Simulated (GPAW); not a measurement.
# GaAs (F-43m) in GPAW: a series of runs, part 2 of 2

GPAW 26.7.0. Earlier steps stand in the parts before.

## 5. Band structure, MS2, spin-orbit coupling, no magnetisation

The input, run.py:

```python
import numpy as np
import spglib
from ase import Atoms
from ase.dft.bandgap import bandgap
from ase.io import read, write
from ase.units import GPa
from gpaw import GPAW, PW
from gpaw.spinorbit import soc_eigenstates

atoms = read('GaAs.cif')
cell, positions, numbers = spglib.find_primitive(
    (atoms.cell[:], atoms.get_scaled_positions(), atoms.numbers), symprec=1e-4)
atoms = Atoms(numbers, cell=cell, scaled_positions=positions, pbc=True)

calc = GPAW(mode=PW(600),
            xc='MGGA_X_MS2+GGA_C_REGTPSS',
            kpts={'size': (8, 8, 8), 'gamma': True},
            occupations={'name': 'fermi-dirac', 'width': 0.05},
            nbands=11,
            convergence={'density': 1e-05, 'energy': 1e-05},
            maxiter=150,
            txt='gpaw.txt')
atoms.calc = calc
energy = atoms.get_potential_energy()
forces = atoms.get_forces()
stress = atoms.get_stress()
calc.write('gs.gpw')
write('result.traj', atoms)
print(f'Energy: {energy:.6f} eV')
print('Forces (eV/A):')
print(forces.round(4))
print('Stress (GPa):', (stress / GPa).round(3))
print('Fermi level:', round(calc.get_fermi_level(), 4), 'eV')
print(f'Gap: {bandgap(calc)[0]:.4f} eV, direct: {bandgap(calc, direct=True)[0]:.4f} eV')

path = atoms.cell.bandpath('GXWKGLUWLK,UX', npoints=100, eps=1e-4)
bs_calc = calc.fixed_density(kpts=path, symmetry='off', nbands=21,
                             convergence={'bands': 'CBM+6.0', 'eigenstates': 1e-6}, txt='bands.txt')
bs = bs_calc.band_structure()
bs.write('bs.json')
print(f'Gap on the path: {bandgap(bs_calc)[0]:.4f} eV')

soc = soc_eigenstates(bs_calc, theta=54.7, phi=45, ignore_xc_potential=True)
np.savetxt('soc_bands.dat', soc.eigenvalues(), fmt='%.4f')
mesh = soc_eigenstates('gs.gpw', theta=54.7, phi=45, ignore_xc_potential=True)
np.savetxt('soc_mesh.dat', mesh.eigenvalues(), fmt='%.4f')
print('Fermi level with spin-orbit coupling:', round(mesh.fermi_level, 4), 'eV')
```

The input, GaAs.cif:

```cif
data_GaAs
_cell_length_a 5.65370000
_cell_length_b 5.65370000
_cell_length_c 5.65370000
_cell_angle_alpha 90.00000000
_cell_angle_beta 90.00000000
_cell_angle_gamma 90.00000000
_space_group_name_H-M_alt 'F-43m'
_space_group_name_Hall 'F -4 2 3'
_space_group_IT_number 216
loop_
_space_group_symop_operation_xyz
'x,y,z'
'y,-x,-z'
'-x,-y,z'
'-y,x,-z'
'x,-y,-z'
'y,x,z'
'-x,y,-z'
'-y,-x,z'
'z,x,y'
'-z,y,-x'
'z,-x,-y'
'-z,-y,x'
'-z,x,-y'
'z,y,x'
'-z,-x,y'
'z,-y,-x'
'y,z,x'
'-x,-z,y'
'-y,z,-x'
'x,-z,-y'
'-y,-z,x'
'x,z,y'
'y,-z,-x'
'-x,z,-y'
'x,y+1/2,z+1/2'
'y,-x+1/2,-z+1/2'
'-x,-y+1/2,z+1/2'
'-y,x+1/2,-z+1/2'
'x,-y+1/2,-z+1/2'
'y,x+1/2,z+1/2'
'-x,y+1/2,-z+1/2'
'-y,-x+1/2,z+1/2'
'z,x+1/2,y+1/2'
'-z,y+1/2,-x+1/2'
'z,-x+1/2,-y+1/2'
'-z,-y+1/2,x+1/2'
'-z,x+1/2,-y+1/2'
'z,y+1/2,x+1/2'
'-z,-x+1/2,y+1/2'
'z,-y+1/2,-x+1/2'
'y,z+1/2,x+1/2'
'-x,-z+1/2,y+1/2'
'-y,z+1/2,-x+1/2'
'x,-z+1/2,-y+1/2'
'-y,-z+1/2,x+1/2'
'x,z+1/2,y+1/2'
'y,-z+1/2,-x+1/2'
'-x,z+1/2,-y+1/2'
'x+1/2,y,z+1/2'
'y+1/2,-x,-z+1/2'
'-x+1/2,-y,z+1/2'
'-y+1/2,x,-z+1/2'
'x+1/2,-y,-z+1/2'
'y+1/2,x,z+1/2'
'-x+1/2,y,-z+1/2'
'-y+1/2,-x,z+1/2'
'z+1/2,x,y+1/2'
'-z+1/2,y,-x+1/2'
'z+1/2,-x,-y+1/2'
'-z+1/2,-y,x+1/2'
'-z+1/2,x,-y+1/2'
'z+1/2,y,x+1/2'
'-z+1/2,-x,y+1/2'
'z+1/2,-y,-x+1/2'
'y+1/2,z,x+1/2'
'-x+1/2,-z,y+1/2'
'-y+1/2,z,-x+1/2'
'x+1/2,-z,-y+1/2'
'-y+1/2,-z,x+1/2'
'x+1/2,z,y+1/2'
'y+1/2,-z,-x+1/2'
'-x+1/2,z,-y+1/2'
'x+1/2,y+1/2,z'
'y+1/2,-x+1/2,-z'
'-x+1/2,-y+1/2,z'
'-y+1/2,x+1/2,-z'
'x+1/2,-y+1/2,-z'
'y+1/2,x+1/2,z'
'-x+1/2,y+1/2,-z'
'-y+1/2,-x+1/2,z'
'z+1/2,x+1/2,y'
'-z+1/2,y+1/2,-x'
'z+1/2,-x+1/2,-y'
'-z+1/2,-y+1/2,x'
'-z+1/2,x+1/2,-y'
'z+1/2,y+1/2,x'
'-z+1/2,-x+1/2,y'
'z+1/2,-y+1/2,-x'
'y+1/2,z+1/2,x'
'-x+1/2,-z+1/2,y'
'-y+1/2,z+1/2,-x'
'x+1/2,-z+1/2,-y'
'-y+1/2,-z+1/2,x'
'x+1/2,z+1/2,y'
'y+1/2,-z+1/2,-x'
'-x+1/2,z+1/2,-y'
loop_
_atom_site_label
_atom_site_type_symbol
_atom_site_symmetry_multiplicity
_atom_site_Wyckoff_symbol
_atom_site_fract_x
_atom_site_fract_y
_atom_site_fract_z
_atom_site_occupancy
As1 As 4 c 0.2500000000 0.2500000000 0.2500000000 1
Ga1 Ga 4 a 0.0000000000 0.0000000000 0.0000000000 1
```

Potentials or basis: GPAW PAW data sets (gpaw-data 1.2.1), pw.

Run with:

```sh
$ OMP_NUM_THREADS=1 python run.py
```

gpaw.txt:

```text
__  _  _
 | _ |_)|_||  |
 |__||  | ||/\| - 26.7.0

Input parameters:
  mode=PW(ecut=600.0),
  convergence={'density': 1e-05, 'energy': 1e-05},
  kpts=MonkhorstPack(size=(8, 8, 8), gamma=True),
  maxiter=150,
  nbands=11,
  occupations=Occupations(name='fermi-dirac', width=0.05),
  xc=XC(name='MGGA_X_MS2+GGA_C_REGTPSS')

Diagonalizing LCAO Hamiltonian
Converting LCAO to pw mode

           As

       Ga

Atoms  # Å, Bohr magnetons
|   | symbol |        x |        y |        z |    initial magnetic moments |
|---|--------|----------|----------|----------|-----------------------------|
| 0 |     As | 1.413425 | 1.413425 | 1.413425 | ( 0.0000,  0.0000,  0.0000) |
| 1 |     Ga | 0.000000 | 0.000000 | 0.000000 | ( 0.0000,  0.0000,  0.0000) |

Unit cell  # Å
| periodic |        x |        y |        z |  lengths |    angles |
|----------|----------|----------|----------|----------|-----------|
|      yes | 0.000000 | 2.826850 | 2.826850 | 3.997770 | 60.000000 |
|      yes | 2.826850 | 0.000000 | 2.826850 | 3.997770 | 60.000000 |
|      yes | 2.826850 | 2.826850 | 0.000000 | 3.997770 | 60.000000 |

Number of symmetries: 24
Symmetry operations  # r_c * U_cc + t_c -> r_c
|    | kind |            matrix            |
|----|------|------------------------------|
|  0 |  E   |  1, 0, 0,  0, 1, 0,  0, 0, 1 |
|  1 |  σ   |  1, 0, 0,  0, 0, 1,  0, 1, 0 |
|  2 |  σ   |  1, 0,-1,  0, 1,-1,  0, 0,-1 |
|  3 |  C3  |  1, 0,-1,  0, 0,-1,  0, 1,-1 |
|  4 |  C3  |  1,-1, 0,  0,-1, 1,  0,-1, 0 |
|  5 |  σ   |  1,-1, 0,  0,-1, 0,  0,-1, 1 |
|  6 |  σ   |  0, 1, 0,  1, 0, 0,  0, 0, 1 |
|  7 |  C3  |  0, 1, 0,  0, 0, 1,  1, 0, 0 |
|  8 |  C2  |  0, 1,-1,  1, 0,-1,  0, 0,-1 |
|  9 |  S4  |  0, 1,-1,  0, 0,-1,  1, 0,-1 |
| 10 |  C3  |  0, 0, 1,  1, 0, 0,  0, 1, 0 |
| 11 |  σ   |  0, 0, 1,  0, 1, 0,  1, 0, 0 |
| 12 |  S4  |  0, 0,-1,  1, 0,-1,  0, 1,-1 |
| 13 |  C3  |  0, 0,-1,  0, 1,-1,  1, 0,-1 |
| 14 |  S4  |  0,-1, 1,  1,-1, 0,  0,-1, 0 |
| 15 |  C2  |  0,-1, 1,  0,-1, 0,  1,-1, 0 |
| 16 |  C3  |  0,-1, 0,  1,-1, 0,  0,-1, 1 |
| 17 |  S4  |  0,-1, 0,  0,-1, 1,  1,-1, 0 |
| 18 |  S4  | -1, 1, 0, -1, 0, 1, -1, 0, 0 |
| 19 |  C3  | -1, 1, 0, -1, 0, 0, -1, 0, 1 |
| 20 |  C3  | -1, 0, 1, -1, 1, 0, -1, 0, 0 |
| 21 |  S4  | -1, 0, 1, -1, 0, 0, -1, 1, 0 |
| 22 |  σ   | -1, 0, 0, -1, 1, 0, -1, 0, 1 |
| 23 |  C2  | -1, 0, 0, -1, 0, 1, -1, 1, 0 |

BZ-sampling:
  Number of BZ points: 512
  Number of IBZ points: 29

  Monkhorst-Pack size: [8, 8, 8]
  Monkhorst-Pack shift: [0.0625, 0.0625, 0.0625]

K-points  # in reciprocal-cell coordinates
|     |                                coordinates |     weight |
|-----|--------------------------------------------|------------|
[... 82 lines left out ...]

    Using partial waves for Ga as LCAO basis

Reference energy: -114387.645129  # eV

eigensolver:
  PPCG
  Converge bands: occupied
  niter=2

density mixing:
  MSR1-Mixer
  Pratt-step length: 0.05
  Maximum mixing coefficient: 0.75
  Old densities: 10
  SVD Regularization: 0.005
  Good broyden scale: 1.0
  Trust region scale: 1.0
  Backstep threshold: 4.0
  History deletion threshold: 6.0
  Fourier metric: weight=20.0, sigma=0.015

occupation numbers:
  Fermi-Dirac:
    width: 0.0500  # eV

poisson solver:
  ecut: 4800.0  # eV

xc functional:
  name: MGGA_X_MS2+GGA_C_REGTPSS with 2 nearest neighbor stencil

convergence criteria:
- Maximum integral of absolute [dens]ity change: 1e-05 electrons / valence electron
- Maximum [total energy] change in last 3 cyles: 1e-05 eV / valence electron
- Maximum integral of absolute [eigenst]ate change: 4e-08 eV^2 / valence electron
maximum number of iterations: 150

SCF iterations
|iter     | |      energy | eigst |  dens |
|---------|-|-------------|-------|-------|
|iter:   1| |  -13.672087 | -0.59 |       |
|iter:   2| |   -9.362409 | -1.10 | -0.93 |
|iter:   3| |   -9.937708 | -0.80 | -0.93 |
|iter:   4| |   -9.348017 | -1.02 | -0.57 |
|iter:   5| |   -9.391768 | -2.72 | -1.37 |
|iter:   6| |   -9.393605 | -3.04 | -1.98 |
|iter:   7| |   -9.391109 | -3.80 | -1.87 |
|iter:   8| |   -9.391210 | -5.08 | -2.75 |
|iter:   9| |   -9.391216 | -6.28 | -3.51 |
|iter:  10| |   -9.391217c| -7.40 | -4.13 |
|iter:  11| |   -9.391217c| -7.62c| -4.49 |
|iter:  12| |   -9.391217c| -8.28c| -5.28c|

Converged in 12 steps
Energy contributions relative to reference atoms: (reference = -114387.645129)

Energy contributions:
  Kinetic:          20.574530
  Coulomb:         -17.699739
  Zero:             -0.050920
  External:          0.000000
  Xc:              -12.215088
  Entropy:          -0.000000
  Spinorbit:         0.000000
  ----------------------------
  Free energy:      -9.391217
  Extrapolated:     -9.391217

dipole moment: (-17.854821, -17.854821, -17.854821)  # |e|*Ang

Fermi level: 5.213
Eigenvalues  # (at kpt = [0.000, 0.000, 0.000])
| band index |      eig [eV] | occ [0-2] |
|------------|---------------|-----------|
|          0 |        -8.132 |     2.000 |
|          1 |         4.692 |     2.000 |
|          2 |         4.692 |     2.000 |
|          3 |         4.692 |     2.000 |
|          4 |         5.677 |     0.000 |
|          5 |         8.708 |     0.000 |
|          6 |         8.708 |     0.000 |
|          7 |         8.708 |     0.000 |
|          8 |        12.429 |     0.000 |
|          9 |        15.063 |     0.000 |
|         10 |        15.063 |     0.000 |

Gap: 0.984 eV
Transition (v -> c):
  (s=0, k=0, n=3, [0.00, 0.00, 0.00]) -> (s=0, k=0, n=4, [0.00, 0.00, 0.00])
No difference between direct/indirect transitions

Forces  # eV/Ang
|        x |        y |       z |
|----------|----------|---------|
| -0.00000 | -0.00000 | 0.00000 |  # As   0
|  0.00000 |  0.00000 | 0.00000 |  # Ga   1

Stress tensor  # eV/Ang^3
|         x |         y |         z |
|-----------|-----------|-----------|
| -0.008442 |  0.000000 |  0.000000 |
|  0.000000 | -0.008442 |  0.000000 |
|  0.000000 |  0.000000 | -0.008442 |

# Writing to gs.gpw (mode='')
```

What came out:

| Property | Result |
| --- | --- |
| Free energy | -9.3912 eV |
| Pressure | 1.4 GPa |
| Band gap on the k mesh | 0.87 eV, direct |
| Band gap along the path | 0.87 eV, direct |

Levels at the corners of the path, in eV from the valence-band top:
| point | band 5 | band 6 | band 7 | band 8 | band 9 | band 10 | band 11 | band 12 |
| --- | --- | --- | --- | --- | --- | --- | --- | --- |
| Γ | 0.00 | 0.00 | 0.00 | 0.00 | 0.87 | 0.87 | 3.78 | 3.78 |
| X | -2.82 | -2.82 | -2.74 | -2.74 | 1.49 | 1.49 | 1.76 | 1.76 |
| W | -3.73 | -3.60 | -3.46 | -3.42 | 4.69 | 4.74 | 4.90 | 5.00 |
| K | -4.01 | -3.95 | -2.36 | -2.36 | 2.05 | 2.05 | 4.76 | 4.82 |
| Γ | 0.00 | 0.00 | 0.00 | 0.00 | 0.87 | 0.87 | 3.78 | 3.78 |
| L | -1.36 | -1.36 | -1.14 | -1.14 | 1.21 | 1.21 | 4.75 | 4.75 |
| U | -4.01 | -3.95 | -2.36 | -2.36 | 2.05 | 2.05 | 4.76 | 4.82 |
| W | -3.73 | -3.60 | -3.46 | -3.42 | 4.69 | 4.74 | 4.90 | 5.00 |
| L | -1.36 | -1.36 | -1.14 | -1.14 | 1.21 | 1.21 | 4.75 | 4.75 |
| K | -4.01 | -3.95 | -2.36 | -2.36 | 2.05 | 2.05 | 4.76 | 4.82 |
| U | -4.01 | -3.95 | -2.36 | -2.36 | 2.05 | 2.05 | 4.76 | 4.82 |
| X | -2.82 | -2.82 | -2.74 | -2.74 | 1.49 | 1.49 | 1.76 | 1.76 |

Caveat: spin-orbit coupling was added after a scalar SCF, so levels and gaps hold it while energy, forces, pressure and moments don't; this program's spin-orbit splittings come out too wide for heavy elements; the PAW data sets were made with another functional, which shifts forces and pressure a little.

## 6. Band structure, mBEEF, spin-orbit coupling, no magnetisation

Changes to run.py since step 5:

```diff
@@ -15,3 +15,3 @@
 calc = GPAW(mode=PW(600),
-            xc='MGGA_X_MS2+GGA_C_REGTPSS',
+            xc='mBEEF',
             kpts={'size': (8, 8, 8), 'gamma': True},
@@ -35,3 +35,3 @@
 
-path = atoms.cell.bandpath('GXWKGLUWLK,UX', npoints=100, eps=1e-4)
+path = atoms.cell.bandpath('GXWKGLUWLK,UX', npoints=80, eps=1e-4)
 bs_calc = calc.fixed_density(kpts=path, symmetry='off', nbands=21,
@@ -42,5 +42,5 @@
 
-soc = soc_eigenstates(bs_calc, theta=54.7, phi=45, ignore_xc_potential=True)
+soc = soc_eigenstates(bs_calc, theta=0, phi=0, ignore_xc_potential=True)
 np.savetxt('soc_bands.dat', soc.eigenvalues(), fmt='%.4f')
-mesh = soc_eigenstates('gs.gpw', theta=54.7, phi=45, ignore_xc_potential=True)
+mesh = soc_eigenstates('gs.gpw', theta=0, phi=0, ignore_xc_potential=True)
 np.savetxt('soc_mesh.dat', mesh.eigenvalues(), fmt='%.4f')
```

GaAs.cif is that of step 5.

Potentials or basis: GPAW PAW data sets (gpaw-data 1.2.1), pw.

Run with:

```sh
$ OMP_NUM_THREADS=1 python run.py
```

Results (log left out):

| Property | Result |
| --- | --- |
| Free energy | -143.5377 eV |
| Pressure | 1.3 GPa |
| Band gap on the k mesh | 0.88 eV, direct |
| Band gap along the path | 0.88 eV, direct |

Levels at the corners of the path, in eV from the valence-band top:
| point | band 6 | band 7 | band 8 | band 9 | band 10 | band 11 |
| --- | --- | --- | --- | --- | --- | --- |
| Γ | 0.00 | 0.00 | 0.00 | 0.88 | 0.88 | 3.86 |
| X | -2.83 | -2.74 | -2.74 | 1.87 | 1.87 | 2.02 |
| W | -3.54 | -3.40 | -3.36 | 4.90 | 5.09 | 5.16 |
| K | -3.87 | -2.37 | -2.36 | 2.35 | 2.35 | 5.01 |
| Γ | 0.00 | 0.00 | 0.00 | 0.88 | 0.88 | 3.86 |
| L | -1.37 | -1.16 | -1.16 | 1.34 | 1.34 | 4.92 |
| U | -3.87 | -2.37 | -2.36 | 2.35 | 2.35 | 5.01 |
| W | -3.54 | -3.40 | -3.36 | 4.90 | 5.09 | 5.16 |
| L | -1.37 | -1.16 | -1.16 | 1.34 | 1.34 | 4.92 |
| K | -3.87 | -2.37 | -2.36 | 2.35 | 2.35 | 5.01 |
| U | -3.87 | -2.37 | -2.36 | 2.35 | 2.35 | 5.01 |
| X | -2.83 | -2.74 | -2.74 | 1.87 | 1.87 | 2.02 |

Caveat: spin-orbit coupling was added after a scalar SCF, so levels and gaps hold it while energy, forces, pressure and moments don't; this program's spin-orbit splittings come out too wide for heavy elements; the PAW data sets were made with another functional, which shifts forces and pressure a little.

## 7. Summary

```tsv
task	level	spin	k mesh for the Wannier functions	dis froz max	extra bands	num iter	band path	gap on the mesh (eV)	pressure (GPa)
wannier90	mBEEF	off	6 × 6 × 6	0.5	8	200	GXWKGLUWLK,UX	1.00	1.3
equation of state	M06-L	off	-	-	-	-	-	-	-
equation of state	SCAN+D3(BJ)	off	-	-	-	-	-	-	-
band structure	MS2	SOC, no magnetisation	-	-	-	-	GXWKGLUWLK,UX	0.87	1.4
band structure	mBEEF	SOC, no magnetisation	-	-	-	-	GXWKGLUWLK,UX	0.88	1.3
```

Alike in all rows: potentials or basis GPAW PAW data sets (gpaw-data 1.2.1), pw; cell as given; k mesh 8 × 8 × 8; cutoff (eV) 600; smearing fermi-dirac 0.05 eV.

Caveats: the PAW data sets were made with another functional, which shifts forces and pressure a little; spin-orbit coupling was added after a scalar SCF, so levels and gaps hold it while energy, forces, pressure and moments don't (some runs); this program's spin-orbit splittings come out too wide for heavy elements (some runs); in doubt: disentanglement not converged (some runs).

Total energies depend on the potentials used, so only differences within one code and one set of settings carry meaning.

## 8. Against experiment

Step 2. A measured gap of GaAs is 1.418 eV (direct; 300 K; “Evidence of valence band perturbations in GaAsN/GaAs(001): A combined variable-angle spectroscopic ellipsometry and modulated photoreflectance investigation”, 2008, arxiv:0805.2212); the calculated 1.00 eV misses it by -0.42 eV. 3 values of this kind are on record (1.412 to 1.51 eV); this one was drawn at random among those near their median, those with a stated uncertainty first. Spin-orbit coupling on As, Ga is left out. The value is that of mBEEF, without temperature or zero-point motion.

Step 5. A measured gap of GaAs is 1.418 eV (direct; 300 K; “Evidence of valence band perturbations in GaAsN/GaAs(001): A combined variable-angle spectroscopic ellipsometry and modulated photoreflectance investigation”, 2008, arxiv:0805.2212); the calculated 0.87 eV misses it by -0.55 eV. 3 values of this kind are on record (1.412 to 1.51 eV); this one was drawn at random among those near their median, those with a stated uncertainty first. The value is that of MS2, without temperature or zero-point motion.

Step 6. Against the measured gap of GaAs, 1.412 eV (direct; 300 K; “Evidence of valence band perturbations in GaAsN/GaAs(001): A combined variable-angle spectroscopic ellipsometry and modulated photoreflectance investigation”, 2008, arxiv:0805.2212), the calculated 0.88 eV is off by -0.53 eV. 3 values of this kind are on record (1.412 to 1.51 eV); this one was drawn at random among those near their median, those with a stated uncertainty first. The value is that of mBEEF, without temperature or zero-point motion.
